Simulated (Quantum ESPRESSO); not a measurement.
# SiS2 (I-42d) in Quantum ESPRESSO: settings compared

Aim: see how the results for SiS2 move with the level of theory and the settings. Levels: PBEsol, r2SCAN. Tasks: band structure.

Program: Quantum ESPRESSO 7.5. These are calculated values, not measurements. Logs are shortened: lines on timing, memory, paths and dates and some standing lists are left out, and cuts for length are marked.

### 1 Starting point

It takes space group I-42d (No. 122, tetragonal). The conventional cell has a = 5.559 Å, b = 5.559 Å, c = 8.674 Å, α = 90.00°, β = 90.00°, γ = 90.00°. S (site symmetry 2) has 2 Si at 2.14 Å as nearest neighbours. Around Si (site symmetry -4) lie 4 S at 2.14 Å.

The cell comes from a database or a generator and needn't be the stable form of this composition.

### 2 Band structure, PBEsol

pw.in reads:

```
&CONTROL
  calculation = 'scf'
  prefix = 'pwscf'
  outdir = './tmp'
  pseudo_dir = './pseudo'
  tprnfor = .true.
  tstress = .true.
  disk_io = 'low'
/
&SYSTEM
  ibrav = 0
  celldm(1) = 8
  nat = 6
  ntyp = 2
  ecutwfc = 45
  ecutrho = 360
  nbnd = 24
  occupations = 'smearing'
  smearing = 'fd'
  degauss = 0.00367493
/
&ELECTRONS
  conv_thr = 1.2d-09
  electron_maxstep = 120
  mixing_beta = 0.5
/
ATOMIC_SPECIES
S     32.0600 s_pbesol_v1.4.uspp.F.UPF
Si    28.0850 si_pbesol_v1.uspp.F.UPF
CELL_PARAMETERS alat
 -0.6565888133809   0.6565888133809   1.0244630224389
  0.6565888133809  -0.6565888133809   1.0244630224389
  0.6565888133809   0.6565888133809  -1.0244630224389
ATOMIC_POSITIONS crystal
S      0.6579888700    0.6250000000    0.5329888700
S      0.3750000000    0.9079888700    0.0329888700
S      0.8750000000    0.3420111300    0.9670111300
S      0.0920111300    0.1250000000    0.4670111300
Si     0.0000000000    0.0000000000    0.0000000000
Si     0.7500000000    0.2500000000    0.5000000000
K_POINTS automatic
7 7 7 0 0 0
```

bands.in reads:

```
&CONTROL
  calculation = 'bands'
  prefix = 'pwscf'
  outdir = './tmp'
  pseudo_dir = './pseudo'
  disk_io = 'low'
  verbosity = 'high'
/
&SYSTEM
  ibrav = 0
  celldm(1) = 8
  nat = 6
  ntyp = 2
  ecutwfc = 45
  ecutrho = 360
  nbnd = 24
  occupations = 'smearing'
  smearing = 'fd'
  degauss = 0.00367493
/
&ELECTRONS
  conv_thr = 1d-08
  electron_maxstep = 120
  mixing_beta = 0.5
  diago_full_acc = .true.
  startingwfc = 'random'
/
ATOMIC_SPECIES
S     32.0600 s_pbesol_v1.4.uspp.F.UPF
Si    28.0850 si_pbesol_v1.uspp.F.UPF
CELL_PARAMETERS alat
 -0.6565888133809   0.6565888133809   1.0244630224389
  0.6565888133809  -0.6565888133809   1.0244630224389
  0.6565888133809   0.6565888133809  -1.0244630224389
ATOMIC_POSITIONS crystal
S      0.6579888700    0.6250000000    0.5329888700
S      0.3750000000    0.9079888700    0.0329888700
S      0.8750000000    0.3420111300    0.9670111300
S      0.0920111300    0.1250000000    0.4670111300
Si     0.0000000000    0.0000000000    0.0000000000
Si     0.7500000000    0.2500000000    0.5000000000
K_POINTS crystal
60
 0.0000000000  0.0000000000  0.0000000000 1
 0.0000000000  0.0000000000  0.0625000000 1
 0.0000000000  0.0000000000  0.1250000000 1
 0.0000000000  0.0000000000  0.1875000000 1
 0.0000000000  0.0000000000  0.2500000000 1
 0.0000000000  0.0000000000  0.3125000000 1
 0.0000000000  0.0000000000  0.3750000000 1
 0.0000000000  0.0000000000  0.4375000000 1
 0.0000000000  0.0000000000  0.5000000000 1
-0.0684609834  0.0684609834  0.5000000000 1
-0.1369219668  0.1369219668  0.5000000000 1
-0.2053829502  0.2053829502  0.5000000000 1
-0.2544857919  0.2544857919  0.4508971584 1
-0.3035886335  0.3035886335  0.4017943167 1
-0.3526914751  0.3526914751  0.3526914751 1
-0.3086050407  0.3086050407  0.3086050407 1
-0.2645186063  0.2645186063  0.2645186063 1
-0.2204321719  0.2204321719  0.2204321719 1
-0.1763457376  0.1763457376  0.1763457376 1
-0.1322593032  0.1322593032  0.1322593032 1
-0.0881728688  0.0881728688  0.0881728688 1
-0.0440864344  0.0440864344  0.0440864344 1
 0.0000000000  0.0000000000  0.0000000000 1
 0.0714285714  0.0714285714 -0.0714285714 1
 0.1428571429  0.1428571429 -0.1428571429 1
 0.2142857143  0.2142857143 -0.2142857143 1
 0.2857142857  0.2857142857 -0.2857142857 1
 0.3571428571  0.3571428571 -0.3571428571 1
 0.4285714286  0.4285714286 -0.4285714286 1
 0.5000000000  0.5000000000 -0.5000000000 1
 0.4508971584  0.5491028416 -0.4508971584 1
 0.4017943167  0.5982056833 -0.4017943167 1
 0.3526914751  0.6473085249 -0.3526914751 1
 0.2645186063  0.6104813937 -0.2645186063 1
 0.1763457376  0.5736542624 -0.1763457376 1
 0.0881728688  0.5368271312 -0.0881728688 1
 0.0000000000  0.5000000000  0.0000000000 1
 0.0416666667  0.4583333333  0.0416666667 1
 0.0833333333  0.4166666667  0.0833333333 1
 0.1250000000  0.3750000000  0.1250000000 1
 0.1666666667  0.3333333333  0.1666666667 1
 0.2083333333  0.2916666667  0.2083333333 1
 0.2500000000  0.2500000000  0.2500000000 1
 0.2916666667  0.2916666667  0.1741028416 1
 0.3333333333  0.3333333333  0.0982056833 1
 0.3750000000  0.3750000000  0.0223085249 1
 0.4166666667  0.4166666667 -0.0535886335 1
 0.4583333333  0.4583333333 -0.1294857919 1
 0.5000000000  0.5000000000 -0.2053829502 1
 0.5000000000  0.5000000000 -0.2544857919 1
 0.5000000000  0.5000000000 -0.3035886335 1
 0.5000000000  0.5000000000 -0.3526914751 1
 0.5000000000  0.5000000000 -0.4017943167 1
 0.5000000000  0.5000000000 -0.4508971584 1
 0.5000000000  0.5000000000 -0.5000000000 1
 0.0000000000  0.0000000000  0.5000000000 1
 0.0625000000  0.0625000000  0.4375000000 1
 0.1250000000  0.1250000000  0.3750000000 1
 0.1875000000  0.1875000000  0.3125000000 1
 0.2500000000  0.2500000000  0.2500000000 1
```

Potentials or basis: GBRV 1.5 PBEsol.

On the command line:

```bash
OMP_NUM_THREADS=1 mpirun -n 2 pw.x -nk 2 -in pw.in > pw.out
OMP_NUM_THREADS=1 mpirun -n 2 pw.x -nk 2 -in bands.in > bands.out
```

pw.out:

```text
This program is part of the open-source Quantum ESPRESSO suite
     for quantum simulation of materials; please cite
[... 13 lines left out ...]
     --------------------
     sticks:   dense  smooth     PW     G-vecs:    dense   smooth      PW
     Sum        3489    1741    507               104381    36939    5851

     Using Slab Decomposition

     bravais-lattice index     =            0
     lattice parameter (alat)  =       8.0000  a.u.
     unit-cell volume          =     904.5096 (a.u.)^3
     number of atoms/cell      =            6
     number of atomic types    =            2
     number of electrons       =        32.00
     number of Kohn-Sham states=           24
     kinetic-energy cutoff     =      45.0000  Ry
     charge density cutoff     =     360.0000  Ry
     scf convergence threshold =      1.2E-09
     mixing beta               =       0.5000
     number of iterations used =            8  plain     mixing
     Exchange-correlation= SLA  PW   PSX  PSC
                           (   1   4  10   8   0   0   0)

     celldm(1)=   8.000000  celldm(2)=   0.000000  celldm(3)=   0.000000
     celldm(4)=   0.000000  celldm(5)=   0.000000  celldm(6)=   0.000000

     crystal axes: (cart. coord. in units of alat)
               a(1) = (  -0.656589   0.656589   1.024463 )
               a(2) = (   0.656589  -0.656589   1.024463 )
               a(3) = (   0.656589   0.656589  -1.024463 )

     reciprocal axes: (cart. coord. in units 2 pi/alat)
               b(1) = (  0.000000  0.761512  0.488061 )
               b(2) = (  0.761512  0.000000  0.488061 )
               b(3) = (  0.761512  0.761512  0.000000 )

     PseudoPot. # 1 for S  read from file:
     s_pbesol_v1.4.uspp.F.UPF
     Pseudo is Ultrasoft + core correction, Zval =  6.0
     Generated by new atomic code, or converted to UPF format
     Using radial grid of  907 points,  6 beta functions with:
                l(1) =   0
                l(2) =   0
                l(3) =   1
                l(4) =   1
                l(5) =   2
                l(6) =   2
     Q(r) pseudized with  8 coefficients,  rinner =    1.300   1.300   1.300
                                                       1.300   1.300

     PseudoPot. # 2 for Si read from file:
     si_pbesol_v1.uspp.F.UPF
     Pseudo is Ultrasoft + core correction, Zval =  4.0
     Generated by new atomic code, or converted to UPF format
     Using radial grid of  899 points,  6 beta functions with:
                l(1) =   0
                l(2) =   0
                l(3) =   1
                l(4) =   1
                l(5) =   2
                l(6) =   2
     Q(r) pseudized with  8 coefficients,  rinner =    0.900   0.900   0.900
                                                       0.900   0.900

     atomic species   valence    mass     pseudopotential
     S                 6.00    32.06000     S ( 1.00)
     Si                4.00    28.08500     Si( 1.00)

      8 Sym. Ops. (no inversion) found ( 4 have fractional translation)

   Cartesian axes

     site n.     atom                  positions (alat units)
         1        S      tau(   1) = (   0.3282944   0.3716147   0.7683473  )
         2        S      tau(   2) = (   0.3716147  -0.3282944   1.2805788  )
         3        S      tau(   3) = (   0.2849742   0.9848832   0.2561158  )
         4        S      tau(   4) = (   0.3282944   0.2849742  -0.2561158  )
         5        Si     tau(   5) = (   0.0000000   0.0000000   0.0000000  )
         6        Si     tau(   6) = (   0.0000000   0.6565888   0.5122315  )

     number of k points=    40  Fermi-Dirac smearing, width (Ry)=  0.0037
                       cart. coord. in units 2pi/alat
        k(    1) = (   0.0000000   0.0000000   0.0000000), wk =   0.0058309
        k(    2) = (   0.1087874   0.1087874   0.0000000), wk =   0.0233236
        k(    3) = (   0.2175747   0.2175747   0.0000000), wk =   0.0233236
        k(    4) = (   0.3263621   0.3263621   0.0000000), wk =   0.0233236
        k(    5) = (   0.1087874   0.0000000   0.0697229), wk =   0.0466472
        k(    6) = (   0.2175747   0.1087874   0.0697229), wk =   0.0932945
[... 32 lines left out ...]
        k(   39) = (  -0.0000000  -0.0000000   0.4183376), wk =   0.0116618
        k(   40) = (  -0.0000000   0.6527242  -0.0000000), wk =   0.0233236

     Dense  grid:   104381 G-vectors     FFT dimensions: (  72,  72,  72)

     Smooth grid:    36939 G-vectors     FFT dimensions: (  48,  48,  48)

     Initial potential from superposition of free atoms

     starting charge      31.9986, renormalised to      32.0000
     Starting wfcs are   24 randomized atomic wfcs

     Self-consistent Calculation

     iteration #  1     ecut=    45.00 Ry     beta= 0.50
     Davidson diagonalization with overlap
     ethr =  1.00E-02,  avg # of iterations =  3.5

     Threshold (ethr) on eigenvalues was too large:
     Diagonalizing with lowered threshold

     Davidson diagonalization with overlap
     ethr =  5.55E-04,  avg # of iterations =  4.2

     total energy              =    -115.42450235 Ry
     estimated scf accuracy    <       0.17852666 Ry

     iteration #  2     ecut=    45.00 Ry     beta= 0.50
     Davidson diagonalization with overlap
     ethr =  5.58E-04,  avg # of iterations =  2.0

     total energy              =    -115.44687331 Ry
     estimated scf accuracy    <       0.02081774 Ry

     iteration #  3     ecut=    45.00 Ry     beta= 0.50
     Davidson diagonalization with overlap
     ethr =  6.51E-05,  avg # of iterations =  6.1

     total energy              =    -115.44900954 Ry
     estimated scf accuracy    <       0.00333587 Ry

     iteration #  4     ecut=    45.00 Ry     beta= 0.50
     Davidson diagonalization with overlap
     ethr =  1.04E-05,  avg # of iterations =  5.8

     total energy              =    -115.44930576 Ry
     estimated scf accuracy    <       0.00022105 Ry

     iteration #  5     ecut=    45.00 Ry     beta= 0.50
     Davidson diagonalization with overlap
     ethr =  6.91E-07,  avg # of iterations =  6.0
[... 8 lines left out ...]
     total energy              =    -115.44943898 Ry
     estimated scf accuracy    <       0.00000718 Ry

     iteration #  7     ecut=    45.00 Ry     beta= 0.50
     Davidson diagonalization with overlap
     ethr =  2.24E-08,  avg # of iterations =  2.0

     total energy              =    -115.44944075 Ry
     estimated scf accuracy    <       0.00000002 Ry

     iteration #  8     ecut=    45.00 Ry     beta= 0.50
     Davidson diagonalization with overlap
     ethr =  7.65E-11,  avg # of iterations =  6.9

     total energy              =    -115.44944085 Ry
     estimated scf accuracy    <       0.00000004 Ry

     iteration #  9     ecut=    45.00 Ry     beta= 0.50
     Davidson diagonalization with overlap
     ethr =  7.65E-11,  avg # of iterations =  2.0

     End of self-consistent calculation

          k = 0.0000 0.0000 0.0000 (  4617 PWs)   bands (ev):

   -10.7190  -8.3461  -8.3461  -7.8523  -4.9311  -1.4226  -1.4226  -0.5900
    -0.5700   0.2273   1.7475   2.1191   2.1191   2.9677   2.9677   3.3233
     6.5464   7.5765   7.8053   9.0435   9.0435   9.6734  10.8838  10.8839

          k = 0.1088 0.1088 0.0000 (  4612 PWs)   bands (ev):

   -10.6185  -8.5131  -8.3732  -7.9153  -4.7495  -1.8576  -1.3001  -0.4514
    -0.0827   0.1559   1.9003   2.1468   2.1608   2.6316   2.8954   3.1324
     6.8008   7.8600   8.0613   8.8648   9.0717   9.8078  10.3066  10.5178

          k = 0.2176 0.2176 0.0000 (  4612 PWs)   bands (ev):

   -10.3314  -8.9080  -8.4179  -8.0921  -4.2942  -2.4806  -0.9450  -0.2415
     0.0040   0.6553   1.5207   2.1017   2.4433   2.7012   2.8414   2.9043
     7.1728   7.7133   8.2615   8.6500   9.2842   9.3922   9.8631  10.7010

          k = 0.3264 0.3264 0.0000 (  4640 PWs)   bands (ev):

    -9.9011  -9.3989  -8.4063  -8.2900  -3.7087  -3.0923  -0.5567  -0.2945
     0.1519   0.6555   1.4703   1.8431   2.6227   2.7449   3.1334   3.2389
     7.2609   7.2874   7.9824   8.3213   8.7212   8.8787  10.1532  11.1597

          k = 0.1088 0.0000 0.0697 (  4601 PWs)   bands (ev):

   -10.6458  -8.4475  -8.3657  -7.9365  -4.7753  -1.6208  -1.4030  -0.7386
    -0.0192   0.2414   1.7861   2.0664   2.2211   2.6701   2.9292   3.2203
     6.7974   7.7881   7.9052   8.8467   8.8844   9.7192  10.4233  10.8644
[... 189 lines left out ...]
   -10.0528  -9.2120  -8.5140  -8.2233  -3.8283  -2.3557  -1.0954  -0.4508
     0.4090   0.6548   1.4960   1.6707   2.1345   2.6883   2.9957   3.4068
     7.0182   7.4345   7.6344   8.7072   9.2200   9.2362  10.2925  10.8499

          k = 0.1088 0.5439 0.0000 (  4606 PWs)   bands (ev):

    -9.7767  -9.4870  -8.4919  -8.3712  -3.3689  -2.8159  -0.7785  -0.5745
     0.5785   0.7330   1.4994   1.5801   2.1364   2.6280   3.0761   3.4016
     6.8619   7.1465   7.6995   8.1729   8.8334   9.0595  10.5655  11.0755

          k =-0.0000-0.0000 0.4183 (  4626 PWs)   bands (ev):

    -9.9070  -9.3356  -8.4462  -8.4462  -3.4115  -2.7506  -0.6314  -0.6314
     1.0508   1.4422   1.5641   1.6022   1.6022   1.6231   3.2527   3.2527
     6.8948   7.1145   7.1486   7.1486   8.9801   9.5974  10.3946  10.8802

          k =-0.0000 0.6527-0.0000 (  4616 PWs)   bands (ev):

    -9.6809  -9.5843  -8.4780  -8.4229  -3.1791  -2.9563  -0.6542  -0.5734
     0.8837   1.1659   1.3450   1.6498   1.7402   2.1057   3.2087   3.3681
     6.6892   7.0934   7.1112   7.5104   9.1957   9.3856  10.6534  10.7290

     the Fermi energy is     4.5569 ev

!    total energy              =    -115.44944085 Ry
     estimated scf accuracy    <          3.4E-10 Ry
     smearing contrib. (-TS)   =      -0.00000000 Ry
     internal energy E=F+TS    =    -115.44944085 Ry

     The total energy is F=E-TS. E is the sum of the following terms:
     one-electron contribution =      -5.24409145 Ry
     hartree contribution      =      16.24631902 Ry
     xc contribution           =     -42.05104818 Ry
     ewald contribution        =     -84.40062024 Ry

     convergence has been achieved in   9 iterations

     Forces acting on atoms (cartesian axes, Ry/au):

     atom    1 type  1   force =    -0.00000000   -0.00690825   -0.00000000
     atom    2 type  1   force =    -0.00690825   -0.00000000   -0.00000000
     atom    3 type  1   force =     0.00690825    0.00000000   -0.00000000
     atom    4 type  1   force =     0.00000000    0.00690825    0.00000000
     atom    5 type  2   force =    -0.00000000   -0.00000000   -0.00000000
     atom    6 type  2   force =    -0.00000000   -0.00000000    0.00000000

     Total force =     0.013816     Total SCF correction =     0.000031

     Computing stress (Cartesian axis) and pressure

          total   stress  (Ry/bohr**3)                   (kbar)     P=        0.80
   0.00001966   0.00000000  -0.00000000            2.89        0.00       -0.00
   0.00000000   0.00001966  -0.00000000            0.00        2.89       -0.00
  -0.00000000  -0.00000000  -0.00002305           -0.00       -0.00       -3.39

=------------------------------------------------------------------------------=
   JOB DONE.
=------------------------------------------------------------------------------=
```

Run time: 2.6 min. Hardware: 2 MPI ranks of AMD EPYC 7R43 (Zen 3), shared host; peak memory 0.6 GiB.

Results:

| Item | Value |
| --- | --- |
| Free energy | -1570.7697 eV |
| Pressure | 0.1 GPa |
| Largest force | 0.178 eV/Å |
| Band gap on the k mesh | 3.12 eV, indirect (least direct gap 3.22 eV) |
| Band gap along the path | 3.08 eV, indirect (least direct gap 3.22 eV) |

Forces in eV/Å, atoms in the order of the input:
```
S    0.000 -0.178  0.000
S   -0.178  0.000  0.000
S    0.178  0.000  0.000
S    0.000  0.178  0.000
Si   0.000  0.000  0.000
Si   0.000  0.000  0.000
```

Levels at the corners of the path, in eV from the valence-band top:
| point | band 14 | band 15 | band 16 | band 17 | band 18 | band 19 |
| --- | --- | --- | --- | --- | --- | --- |
| Γ | -0.50 | -0.50 | -0.15 | 3.08 | 4.11 | 4.34 |
| X | -0.74 | -0.22 | -0.22 | 3.74 | 3.74 | 4.63 |
| Y | -0.90 | -0.22 | -0.22 | 3.69 | 3.69 | 4.71 |
| S | -0.78 | -0.51 | 0.00 | 3.25 | 3.81 | 3.97 |
| Γ | -0.50 | -0.50 | -0.15 | 3.08 | 4.11 | 4.34 |
| Z | -1.87 | -0.17 | -0.17 | 3.46 | 3.46 | 3.57 |
| S1 | -0.78 | -0.51 | 0.00 | 3.25 | 3.81 | 3.97 |
| N | -0.95 | -0.31 | -0.23 | 3.69 | 4.40 | 4.50 |
| P | -0.57 | -0.49 | -0.49 | 3.84 | 3.84 | 4.45 |
| Y1 | -0.90 | -0.22 | -0.22 | 3.69 | 3.69 | 4.71 |
| Z | -1.87 | -0.17 | -0.17 | 3.46 | 3.46 | 3.57 |
| X | -0.74 | -0.22 | -0.22 | 3.74 | 3.74 | 4.63 |
| P | -0.57 | -0.49 | -0.49 | 3.84 | 3.84 | 4.45 |

Caveat: some levels on the path didn't converge.

### 3 Band structure, r2SCAN

pw.in: that of step 2 with these lines changed.

```diff
@@ -14,5 +14,5 @@
   ntyp = 2
-  ecutwfc = 45
-  ecutrho = 360
+  ecutwfc = 52
   nbnd = 24
+  input_dft = 'r2scan'
   occupations = 'smearing'
@@ -20,5 +20,6 @@
   degauss = 0.00367493
+  nosym = .true.
 /
 &ELECTRONS
-  conv_thr = 1.2d-09
+  conv_thr = 1d-08
   electron_maxstep = 120
@@ -27,4 +28,4 @@
 ATOMIC_SPECIES
-S     32.0600 s_pbesol_v1.4.uspp.F.UPF
-Si    28.0850 si_pbesol_v1.uspp.F.UPF
+S     32.0600 S_ONCV_PBE-1.2.upf
+Si    28.0850 Si_ONCV_PBE-1.2.upf
 CELL_PARAMETERS alat
@@ -41,2 +42,2 @@
 K_POINTS automatic
-7 7 7 0 0 0
+5 5 5 0 0 0
```

bands.in: that of step 2 with these lines changed.

```diff
@@ -13,5 +13,5 @@
   ntyp = 2
-  ecutwfc = 45
-  ecutrho = 360
+  ecutwfc = 52
   nbnd = 24
+  input_dft = 'r2scan'
   occupations = 'smearing'
@@ -19,2 +19,3 @@
   degauss = 0.00367493
+  nosym = .true.
 /
@@ -28,4 +29,4 @@
 ATOMIC_SPECIES
-S     32.0600 s_pbesol_v1.4.uspp.F.UPF
-Si    28.0850 si_pbesol_v1.uspp.F.UPF
+S     32.0600 S_ONCV_PBE-1.2.upf
+Si    28.0850 Si_ONCV_PBE-1.2.upf
 CELL_PARAMETERS alat
```

Potentials or basis: SG15 PBE 1.2.

On the command line:

```bash
OMP_NUM_THREADS=1 mpirun -n 2 pw.x -nk 2 -in pw.in > pw.out
OMP_NUM_THREADS=1 mpirun -n 2 pw.x -nk 2 -in bands.in > bands.out
```

It took 7.6 min on 2 MPI ranks of AMD EPYC 7R43 (Zen 3), shared host; peak memory 0.36 GiB.

Results (log left out):

- Free energy: -1332.2830 eV
- Pressure: 0.8 GPa
- Largest force: 0.158 eV/Å
- Band gap on the k mesh: 3.67 eV, indirect (least direct gap 3.76 eV)
- Band gap along the path: 3.61 eV, indirect (least direct gap 3.76 eV)

Forces in eV/Å, atoms in the order of the input:
```
S    0.003 -0.158 -0.001
S   -0.158 -0.003  0.001
S    0.158  0.003  0.001
S   -0.003  0.158 -0.001
Si   0.000  0.000  0.000
Si   0.000  0.000  0.000
```

Stress tensor (GPa, compression positive):
```
0.90 0.00 0.00
0.00 0.90 0.00
0.00 0.00 0.59
```

Levels at the corners of the path, in eV from the valence-band top:
```tsv
point	band 14	band 15	band 16	band 17	band 18	band 19
Γ	-0.50	-0.50	-0.15	3.61	4.65	4.85
X	-0.75	-0.23	-0.23	4.22	4.22	5.23
Y	-0.91	-0.22	-0.22	4.18	4.18	5.29
S	-0.77	-0.51	0.00	3.77	4.38	4.45
Γ	-0.50	-0.50	-0.15	3.61	4.65	4.85
Z	-1.88	-0.17	-0.17	3.94	3.94	4.16
S1	-0.77	-0.51	0.00	3.77	4.38	4.45
N	-0.96	-0.30	-0.23	4.20	4.88	5.09
P	-0.57	-0.49	-0.49	4.31	4.31	5.04
Y1	-0.91	-0.22	-0.22	4.18	4.18	5.29
Z	-1.88	-0.17	-0.17	3.94	3.94	4.16
X	-0.75	-0.23	-0.23	4.22	4.22	5.23
P	-0.57	-0.49	-0.49	4.31	4.31	5.04
```

Caveat: the potentials were made for another functional, which shifts forces and pressure; some levels on the path didn't converge.
